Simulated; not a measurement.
# Stress against strain in Li2Se

```
CELL_PARAMETERS angstrom
0.00000 3.00250 3.00250
3.00250 0.00000 3.00250
3.00250 3.00250 0.00000
ATOMIC_POSITIONS crystal
Li 0.25000 0.25000 0.25000
Li 0.75000 0.75000 0.75000
Se 0.00000 0.00000 0.00000
```

Atoms are numbered in the order listed.

The cell comes from COD entry 1011373, which wasn't checked; take it as a given geometry.

The calculation used an electronic-structure code, DFT, LDA, all-electron LAPW, scalar-relativistic.

Settings: a Γ-centred 9×9×9 k mesh, Fermi–Dirac smearing of 0.03 eV, basis error target 1 meV/atom, no spin polarisation.

The strain is applied along the Cartesian axes of the cell as listed (the other components stay zero). Fractional coordinates are held (clamped ions).

σ is the change of stress from the unstrained cell, whose pressure is -2.58 GPa (positive in compression); in σ tension is positive, so slopes are stress–strain coefficients at that pressure.

Only quantities that a quadratic follows smoothly over the whole series are listed; rougher ones are left out.

```tsv
εxx = εyy	σzz (GPa)	σxx (GPa)
-0.0200	-0.52	-1.58
0.0000	0.00	0.00
0.0100	0.21	0.70
0.0200	0.38	1.34
```

Fit the series and read off the stiffness at zero strain.

Least-squares fits y = p0 + p1 x + p2 x² to the rows give σzz (GPa): p1 = 22.5, p2 = -180; σxx (GPa): p1 = 73, p2 = -300. So 2 C12 = 23 GPa and C11 + C12 = 73 GPa.

One run, at εxx = εyy = -0.0100, is withheld. Predict its row.

The fits give -0.24, -0.76; the run gave -0.24, -0.76.

Run times: 5 timed runs behind this (inputs of 3 atoms) took 11 to 12 s of wall time each (median 11 s), on one thread of Arm Neoverse V2. Launch command: `dft run input.yaml --threads 1 --pin off --max-ram 4096MiB --backend cpu --events-out ev --progress --plain --runs-dir out`. The hosts were shared, and the program was a development build.
